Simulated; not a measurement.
A crystal relaxed with r2SCAN in a plane-wave code has space group R-3m:H (No. 166) and a = 3.895 Å, c = 19.589 Å.

| atom | site | x | y | z |
| --- | --- | --- | --- | --- |
| Ag | 3b | 0.6667 | 0.3333 | 0.8333 |
| As | 3a | 0.0000 | 0.0000 | 0.0000 |
| Xx | 6c | 0.3333 | 0.6667 | 0.9212 |

With r2SCAN the valence top lies at Γ–S₀ (0.60 of the way from Γ) and the conduction bottom at T, 0.11 eV higher; the smallest vertical gap, at F–Γ (0.60 of the way from F), is 1.07 eV. PBE gives no gap: the lowest nominally empty band dips 0.09 eV below the top of the last filled one (its bottom at T, the top at Γ–S₀ (0.60 of the way from Γ)), so the cell is a metal or semimetal at this level. With LDA the bands overlap by 0.16 eV (counted from 1, band 33 peaks at Γ–S₀ (0.60 of the way from Γ) and band 34 bottoms out at T): no gap. Meshes: r2SCAN 8×8×8, PBE 8×8×8, LDA 8×8×8.

Question: Which element is Xx?
A. S
B. Te
C. O
D. Se

Answer: D. Xx is Se: AgAsSe2 (started from an entry of an open crystallographic database). Ag has 6 Se at 2.83 Å; As has 6 Se at 2.73 Å; Se has 3 As at 2.73 Å and 3 Ag at 2.83 Å.

Calculated for a static, non-magnetic cell.

Spin-orbit coupling is left out.

Where an edge lies off the special points, it is a point of the mesh or the k point where a search put PBE's edge or least direct gap, reused for the other functionals, whose own edges may lie a little apart.

Wall time of the runs with 4 atoms in the input: LDA single point, 14 s; PBE band structure, 18 s; r2SCAN single point, 36 s; PBE relaxation, 71 s; r2SCAN relaxation, 1.8 min. They ran on 2 threads (processor not recorded). Launch command: `dft run input.yaml --threads 2 --pin off --max-ram 2211MiB --backend cpu --events-out ev --progress --plain --runs-dir out`. This isn't a like-for-like benchmark. The program was a development build.
